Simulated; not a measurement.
**TaRu: a fit and a missing row**

TaRu, Pm-3m, a = 3.174 Å. The structure is a COD entry; whether it is the stable form wasn't checked. The program: PBE, PAW, 420 eV, Γ-centred 14×14×14 mesh on 2 atoms, Gaussian smearing 0.10 eV; no spin polarisation. Symmetry fixes shape and atoms, so the cell is only scaled; pressure is positive in compression.

```
V (Å³/atom) P (GPa)
     14.065    41.96
     14.544    28.83
     15.024    17.68
     15.503     8.15
     15.983     0.00
     16.462    -6.95
     16.942        ?
     17.581   -19.41
```

**Question.** Take V0 = 15.983 Å³/atom, fit the third-order Birch–Murnaghan form to the other rows, and predict the missing pressure.

**Answer.** With the Eulerian strain f = ½[(V0/V)^(2/3) − 1] and y = P/[3f(1 + 2f)^(5/2)], the form is the line y = B0 + 1.5 B0 (B0′ − 4) f. Rows (f, y): 0.04448, 254.1; 0.03246, 253.0; 0.02106, 252.4; 0.01027, 251.4; -0.00975, 249.6; -0.03078, 246.4. Means f = 0.01129, y = 251.15; Σ(Δf)² = 0.003859, ΣΔfΔy = 0.3815; the slope is their ratio. y = 250.0 + 98.86 f GPa, so B0 = 250.0 GPa and B0′ = 4 + 2 × (98.86)/(3 × 250.0) = 4.26. At V = 16.942, f = -0.01905, y = 248.12 and P = -12.87 GPa. The run gave -12.87 GPa, the same to the digits shown.

Spin–orbit coupling is left out, which can shift energies with elements as heavy as these.

Wall-clock times with 2 atoms in the input, where recorded: PBE single point (7 runs), 2.2 to 3.8 s each; PBE cell relaxation, 11 s. They ran on one thread of Arm Neoverse V1 or Intel Xeon 6975P-C (Granite Rapids), where recorded. The times give a sense of scale, and aren't a controlled comparison. Some hosts were shared, and the program was a development build.
